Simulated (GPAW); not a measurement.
# SiC (Moissanite 3C) (F-43m) in GPAW: single point with LDA

Aim: the single point of SiC (Moissanite 3C) with LDA.

Program: GPAW 26.7.0. These are calculated values, not measurements. Logs are shortened: lines on timing, memory, paths and dates and some standing lists are left out, and cuts for length are marked. The log counts tension as positive stress, the text compression.

**The experiment to reproduce.**

From “Insight into the structural, elastic and electronic properties of a new orthorhombic 6O-SiC polytype”, 2020, pmc:7200658, for a bulk crystal of SiC: band gap 2.4 eV (indirect).

The results are compared with them further down.

### Step 1. Starting point

Symmetry: F-43m, No. 216, cubic system. The conventional cell has a = 4.358 Å, b = 4.358 Å, c = 4.358 Å, α = 90.00°, β = 90.00°, γ = 90.00°. Si (site symmetry -43m) is surrounded by 4 C at 1.89 Å. C (site symmetry -43m) has 4 Si at 1.89 Å as nearest neighbours.

### Step 2. Single point, LDA

Input file run.py:

```python
from ase import Atoms
from ase.dft.bandgap import bandgap
from ase.io import write
from ase.units import GPa
from gpaw import GPAW, PW

atoms = Atoms(['Si', 'C'],
              cell=[[0.0, 2.179, 2.179],
                    [2.179, 0.0, 2.179],
                    [2.179, 2.179, 0.0]],
              scaled_positions=[[0.0, 0.0, 0.0],
                                [0.75, 0.75, 0.75]],
              pbc=True)

calc = GPAW(mode=PW(600),
            xc='LDA',
            kpts={'size': (8, 8, 8), 'gamma': True},
            occupations={'name': 'fermi-dirac', 'width': 0.05},
            nbands=11,
            maxiter=120,
            txt='gpaw.txt')
atoms.calc = calc
energy = atoms.get_potential_energy()
forces = atoms.get_forces()
stress = atoms.get_stress()
calc.write('gs.gpw')
write('result.traj', atoms)
print(f'Energy: {energy:.6f} eV')
print('Forces (eV/A):')
print(forces.round(4))
print('Stress (GPa):', (stress / GPa).round(3))
print('Fermi level:', round(calc.get_fermi_level(), 4), 'eV')
print(f'Gap: {bandgap(calc)[0]:.4f} eV, direct: {bandgap(calc, direct=True)[0]:.4f} eV')
```

Potentials or basis: the program's PAW data sets (release 1.2.1) made for this functional, pw.

Started as:

```
OMP_NUM_THREADS=1 python run.py
```

gpaw.txt:

```text
__  _  _
 | _ |_)|_||  |
 |__||  | ||/\| - 26.7.0

Input parameters:
  mode=PW(ecut=600.0),
  kpts=MonkhorstPack(size=(8, 8, 8), gamma=True),
  maxiter=120,
  nbands=11,
  occupations=Occupations(name='fermi-dirac', width=0.05),
  xc=XC(name='LDA')

Diagonalizing LCAO Hamiltonian
Converting LCAO to pw mode

                 C

       Si

Atoms  # Å, Bohr magnetons
|   | symbol |        x |        y |        z |    initial magnetic moments |
|---|--------|----------|----------|----------|-----------------------------|
| 0 |     Si | 0.000000 | 0.000000 | 0.000000 | ( 0.0000,  0.0000,  0.0000) |
| 1 |      C | 3.268500 | 3.268500 | 3.268500 | ( 0.0000,  0.0000,  0.0000) |

Unit cell  # Å
| periodic |        x |        y |        z |  lengths |    angles |
|----------|----------|----------|----------|----------|-----------|
|      yes | 0.000000 | 2.179000 | 2.179000 | 3.081571 | 60.000000 |
|      yes | 2.179000 | 0.000000 | 2.179000 | 3.081571 | 60.000000 |
|      yes | 2.179000 | 2.179000 | 0.000000 | 3.081571 | 60.000000 |

Number of symmetries: 24
Symmetry operations  # r_c * U_cc + t_c -> r_c
|    | kind |            matrix            |
|----|------|------------------------------|
|  0 |  E   |  1, 0, 0,  0, 1, 0,  0, 0, 1 |
|  1 |  σ   |  1, 0, 0,  0, 0, 1,  0, 1, 0 |
|  2 |  σ   |  1, 0,-1,  0, 1,-1,  0, 0,-1 |
|  3 |  C3  |  1, 0,-1,  0, 0,-1,  0, 1,-1 |
|  4 |  C3  |  1,-1, 0,  0,-1, 1,  0,-1, 0 |
|  5 |  σ   |  1,-1, 0,  0,-1, 0,  0,-1, 1 |
|  6 |  σ   |  0, 1, 0,  1, 0, 0,  0, 0, 1 |
|  7 |  C3  |  0, 1, 0,  0, 0, 1,  1, 0, 0 |
|  8 |  C2  |  0, 1,-1,  1, 0,-1,  0, 0,-1 |
|  9 |  S4  |  0, 1,-1,  0, 0,-1,  1, 0,-1 |
| 10 |  C3  |  0, 0, 1,  1, 0, 0,  0, 1, 0 |
| 11 |  σ   |  0, 0, 1,  0, 1, 0,  1, 0, 0 |
| 12 |  S4  |  0, 0,-1,  1, 0,-1,  0, 1,-1 |
| 13 |  C3  |  0, 0,-1,  0, 1,-1,  1, 0,-1 |
| 14 |  S4  |  0,-1, 1,  1,-1, 0,  0,-1, 0 |
| 15 |  C2  |  0,-1, 1,  0,-1, 0,  1,-1, 0 |
| 16 |  C3  |  0,-1, 0,  1,-1, 0,  0,-1, 1 |
| 17 |  S4  |  0,-1, 0,  0,-1, 1,  1,-1, 0 |
| 18 |  S4  | -1, 1, 0, -1, 0, 1, -1, 0, 0 |
| 19 |  C3  | -1, 1, 0, -1, 0, 0, -1, 0, 1 |
| 20 |  C3  | -1, 0, 1, -1, 1, 0, -1, 0, 0 |
| 21 |  S4  | -1, 0, 1, -1, 0, 0, -1, 1, 0 |
| 22 |  σ   | -1, 0, 0, -1, 1, 0, -1, 0, 1 |
| 23 |  C2  | -1, 0, 0, -1, 0, 1, -1, 1, 0 |

BZ-sampling:
  Number of BZ points: 512
  Number of IBZ points: 29

  Monkhorst-Pack size: [8, 8, 8]
  Monkhorst-Pack shift: [0.0625, 0.0625, 0.0625]

K-points  # in reciprocal-cell coordinates
|     |                                coordinates |     weight |
|-----|--------------------------------------------|------------|
|   0 | (  0.00000000,   0.00000000,   0.00000000) | 0.00195312 |
|   1 | (  0.12500000,   0.12500000,   0.00000000) | 0.01171875 |
|   2 | (  0.12500000,   0.12500000,   0.12500000) | 0.01562500 |
|   3 | (  0.25000000,   0.12500000,   0.12500000) | 0.02343750 |
|   4 | (  0.25000000,   0.25000000,   0.00000000) | 0.01171875 |
|   5 | (  0.25000000,   0.25000000,   0.12500000) | 0.04687500 |
|   6 | (  0.25000000,   0.25000000,   0.25000000) | 0.01562500 |
|   7 | (  0.37500000,   0.25000000,  -0.37500000) | 0.04687500 |
|   8 | (  0.37500000,   0.25000000,   0.12500000) | 0.04687500 |
|   9 | (  0.37500000,   0.25000000,   0.25000000) | 0.04687500 |
| ... |                                            |            |
|  28 | (  0.50000000,   0.50000000,   0.50000000) | 0.00781250 |

Plane wave coefficients: 701
Cutoff: 600.0 eV

Spin-components: 1 (collinear spins)
Bands:           11
Projectors:      10
Spin-degeneracy: 2
Datatype:        complex128

Parallelization:
  kpt:    1
  domain: 1
  band:   1

Density:
  Valence electrons: 8.0
  Components: 1
  Grid points: [18 18 18]
  Charge: 0.0  # |e|

Potential:
  Grid points: [18 18 18]

species:
  Si:
    name:    Silicon
    Z:       14.0
    valence: 4
    core:    10
    charge:  0.0  # [|e|]
    compensation charges:
      type: gauss
      rc: 0.33  # [Å]
      lmax: 2
    cutoffs:
      filter: 1.86  # [Å]
      core: 2.06  # [Å]
    projectors
    | kind |    occ | energy [eV] | rcut [Å] |
    |------|--------|-------------|----------|
    |   3s |  2.000 |     -10.878 |    1.058 |
    |   3p |  2.000 |      -4.162 |    1.058 |
    |    s |        |      16.334 |    1.058 |
    |    p |        |      23.049 |    1.058 |
    |    d |        |       0.000 |    1.058 |

    Using partial waves for Si as LCAO basis

  C:
    name:    Carbon
    Z:       6.0
    valence: 4
    core:    2
    charge:  0.0  # [|e|]
    compensation charges:
      type: gauss
      rc: 0.20  # [Å]
      lmax: 2
    cutoffs:
      filter: 1.14  # [Å]
      core: 1.14  # [Å]
    projectors
    | kind |    occ | energy [eV] | rcut [Å] |
    |------|--------|-------------|----------|
    |   2s |  2.000 |     -13.639 |    0.635 |
    |   2p |  2.000 |      -5.414 |    0.635 |
    |    s |        |      13.573 |    0.635 |
    |    p |        |      21.797 |    0.635 |
    |    d |        |       0.000 |    0.635 |

    Using partial waves for C as LCAO basis

Reference energy: -8877.515721  # eV

eigensolver:
  PPCG
  Converge bands: occupied
  niter=2

density mixing:
  MSR1-Mixer
  Pratt-step length: 0.05
  Maximum mixing coefficient: 0.75
  Old densities: 10
  SVD Regularization: 0.005
  Good broyden scale: 1.0
  Trust region scale: 1.0
  Backstep threshold: 4.0
  History deletion threshold: 6.0
  Fourier metric: weight=20.0, sigma=0.015

occupation numbers:
  Fermi-Dirac:
    width: 0.0500  # eV

poisson solver:
  ecut: 4800.0  # eV

xc functional:
  name: None

convergence criteria:
- Maximum [total energy] change in last 3 cyles: 0.0005 eV / valence electron
- Maximum integral of absolute [dens]ity change: 0.0001 electrons / valence electron
- Maximum integral of absolute [eigenst]ate change: 4e-08 eV^2 / valence electron
maximum number of iterations: 120

SCF iterations
|iter     | |      energy | eigst |  dens |
|---------|-|-------------|-------|-------|
|iter:   1| |  -18.362371 | -0.14 |       |
|iter:   2| |  -17.960204 | -2.42 | -0.56 |
|iter:   3| |  -16.595832 | -1.01 | -0.60 |
|iter:   4| |  -16.589095 | -2.99 | -1.33 |
|iter:   5| |  -16.589721 | -3.67 | -1.71 |
|iter:   6| |  -16.589776c| -5.58 | -2.63 |
|iter:   7| |  -16.589779c| -6.99 | -3.40 |
|iter:   8| |  -16.589779c| -7.90c| -4.19c|

Converged in 8 steps
Energy contributions relative to reference atoms: (reference = -8877.515721)

Energy contributions:
  Kinetic:          16.465857
  Coulomb:         -13.868368
  Zero:             -0.017827
  External:          0.000000
  Xc:              -19.169442
  Entropy:          -0.000000
  Spinorbit:         0.000000
  ----------------------------
  Free energy:     -16.589779
  Extrapolated:    -16.589779

dipole moment: (-8.052856, -8.052856, -8.052856)  # |e|*Ang

Fermi level: 8.677
Eigenvalues  # (at kpt = [0.000, 0.000, 0.000])
| band index |      eig [eV] | occ [0-2] |
|------------|---------------|-----------|
|          0 |        -7.312 |     2.000 |
|          1 |         8.015 |     2.000 |
|          2 |         8.015 |     2.000 |
|          3 |         8.015 |     2.000 |
|          4 |        14.352 |     0.000 |
|          5 |        15.218 |     0.000 |
|          6 |        15.218 |     0.000 |
|          7 |        15.218 |     0.000 |
|          8 |        22.501 |     0.000 |
|          9 |        22.501 |     0.000 |
|         10 |        24.185 |     0.000 |

Gap: 1.312 eV
Transition (v -> c):
  (s=0, k=0, n=3, [0.00, 0.00, 0.00]) -> (s=0, k=24, n=4, [0.50, 0.50, 0.00])
Direct/indirect transitions are different
Direct gap: 4.508 eV
Transition at: (s=0, k=24, n=3, [0.50, 0.50, 0.00])

Forces  # eV/Ang
|        x |        y |        z |
|----------|----------|----------|
| -0.00000 | -0.00000 | -0.00000 |  # Si   0
|  0.00000 |  0.00000 |  0.00000 |  # C    1

Stress tensor  # eV/Ang^3
|         x |        y |         z |
|-----------|----------|-----------|
|  0.019225 | 0.000000 | -0.000000 |
|  0.000000 | 0.019225 |  0.000000 |
| -0.000000 | 0.000000 |  0.019225 |

# Writing to gs.gpw (mode='')
```

Run time: 3.7 s. Hardware: 1 thread of Intel Xeon 6975P-C (Granite Rapids), shared host; peak memory 0.13 GiB.

Results:

```yaml
Free_energy: -16.5898 eV
Pressure: -3.1 GPa
Band_gap_on_the_k_mesh: 1.31 eV, indirect (least direct gap 4.51 eV)
```

Caveat: the cutoff is short for stress and forces, so pressures can be off by a GPa or more.

### Step 3. Against experiment

Step 2. Against the measured gap of SiC, 2.4 eV (indirect; quoted in “Insight into the structural, elastic and electronic properties of a new orthorhombic 6O-SiC polytype”, 2020, pmc:7200658), the calculated 1.31 eV is off by -1.09 eV. The value is that of LDA on a finite k mesh, which can miss the band edges, without temperature or zero-point motion. Semilocal functionals fall short of measured gaps as a rule.
